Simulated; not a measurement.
# VO2 under changes of volume

One of the cells (12.336 Å³/atom); the others are scaled copies at fixed shape and fractional positions:

```
V O
1.0
     2.51207   -1.53360    0.00000
     2.51207    1.53360    0.00000
    -1.55291    0.00000    4.80323
V O
1 2
Cartesian
  0.0000 0.0000 0.0000
  0.0740 0.0000 3.8374
  3.3972 0.0000 0.9658
```

The cell comes from a database or a generator and needn't be the stable form of this composition.

```yaml
Program: an electronic-structure code
Functional: PBE
Potentials_or_basis: built-in PAW earlier set
Cutoff: "930 eV (not typed: the program's choice for these potentials)"
k_mesh: 10 × 10 × 6
Occupations: fermi-dirac, width 0.05 eV
Spin: collinear spin, ferromagnetic start
Starting_moments: "[2.0, 0.0, 0.0] μB"
```

| volume (Å³/atom) | energy over the lowest point (meV/atom) | pressure (GPa) | largest force (eV/Å) |
| --- | --- | --- | --- |
| 11.596 | 2.75 | 3.9 | 0.622 |
| 11.843 | 0.00 | -0.3 | 0.372 |
| 12.090 | 3.32 | -4.0 | 0.336 |
| 12.336 | ? | ? | ? |
| 12.583 | 25.66 | -10.3 | 0.739 |
| 12.830 | 43.59 | -13.0 | 0.965 |
| 13.077 | 65.39 | -15.3 | 1.179 |

What does the run at 12.336 Å³/atom give?

Energy over the lowest point 12.06 meV/atom; pressure -7.3 GPa; largest force 0.512 eV/Å.

Worked out: A Birch-Murnaghan fit of order 3 (a polynomial in V^(-2/3)) to the other rows has its minimum at 11.83 Å³/atom with B0 = V·E''(V) = 190 GPa and B' = 4.5 at fixed shape and positions, which overstates the stiffness. It gives 12.05 meV/atom at 12.336 Å³/atom, against the run's 12.06, and -dE/dV = -7.3 GPa, against -7.3.

Energies are extrapolated to zero smearing.

Caveats: forces of over 1 eV/Å show positions far from the minimum, so gaps and moduli don't describe the material at rest (some runs).

Timing: 7 timed runs behind this (PBE single point; inputs of 3 atoms) needed 20 to 29 s of wall time each (median 23 s), on 2 threads of Arm Neoverse V2. Launch command: `dft run input.yaml --threads 2 --pin off --max-ram 5120MiB --backend cpu --events-out ev --progress --plain --runs-dir out`. The hosts were shared, so the times are rough. The program was a development build.
